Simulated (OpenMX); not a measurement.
Runs of OpenMX 3.8.5 on HfN. Symmetry: Fm-3m, No. 225, cubic system. The conventional cell has a = 4.512 Å, b = 4.512 Å, c = 4.512 Å, α = 90.00°, β = 90.00°, γ = 90.00°. Around Hf (site symmetry m-3m) lie 6 N at 2.26 Å. N (site symmetry m-3m) has 6 Hf at 2.26 Å as nearest neighbours. 

```tsv
task	level	potentials or basis	spin	U	cell	k mesh	SCF threshold	max SCF cycles	k mesh for the DOS	hubbard projector	start of the occupations	gap on the mesh (eV)	pressure (GPa)	moment (μB)	largest force (eV/Å)
single point	LDA-PW92	OpenMX 2013 LDA set, Hf7.0-s3p2d2f1, N6.0-s2p2d1, grid cutoff 400 Ry	collinear, ferromagnetic start	-	as given	11 × 11 × 11	1e-08 Ha	100	-	-	-	none	(a)	0.00	-
density of states	LDA	OpenMX 2013 LDA set, Hf7.0-s3p2d2f2, N6.0-s3p2d2, grid cutoff 400 Ry	collinear, ferromagnetic start	-	volume scaled by 1.08	11 × 11 × 11	1e-08 Ha	100	14 × 14 × 14	-	-	none	-28.0	0.00	-
single point	LDA-PW92	OpenMX 2013 LDA set, Hf7.0-s3p2d2f1, N6.0-s2p2d1, grid cutoff 400 Ry	collinear, ferromagnetic start	-	atoms moved at random, drawn with an rms of 0.15 Å	11 × 11 × 11	1e-08 Ha	100	-	-	-	none	-8.6	0.00	1.07
band structure	LDA-PW92+U	OpenMX 2013 LDA set, Hf7.0-s3p2d2f1, N6.0-s2p2d1, grid cutoff 400 Ry	non-collinear, ferromagnetic start, SOC	Hf U = 4.5 eV	atoms moved at random, drawn with an rms of 0.02 Å	7 × 7 × 7	1e-07 Ha	120	-	dual	no orbital polarisation	-	-	0.00	0.20
Wannier functions	LDA	OpenMX 2013 LDA set, Hf7.0-s3p2d2f2, N6.0-s3p2d2, grid cutoff 400 Ry	collinear, ferromagnetic start	-	volume scaled by 1.08	11 × 11 × 11	1e-08 Ha	100	-	-	-	-	-	0.00	-
```

Alike in all rows: smearing fermi-dirac 0.05 eV.

Task: Fill in the values left out.

Result: (a) -9.7.

Caveats: the basis of atomic orbitals isn't converged, which shifts pressures, moduli and gaps; U acts on the first radial function of the shell alone, so its value doesn't carry over to other programs (some runs); total energies with and without spin-orbit coupling shouldn't be compared in this program (some runs); spin-orbit coupling is left out, which moves the levels of the heavy elements (some runs); the Wannier minimisation didn't converge (some runs).

A k mesh can miss the band edges, and rows without SOC leave out spin-orbit coupling on Hf.

A gap of «none» marks a metal or a gap under the smearing width.

Cost: 5 timed runs behind this (inputs of 2 atoms) took 3.6 to 22 min of wall time each (median 5.4 min), on one thread of Arm Neoverse V2. For example: LDA-PW92 single point (2 runs), 3.6 to 3.9 min each; LDA-PW92+U band structure with spin-orbit coupling, 5.6 min. Launch command of the longest: `openmx HfN.dat -nt 1 > HfN.std`. This isn't a like-for-like benchmark. The hosts were shared with other jobs, which can slow a run.
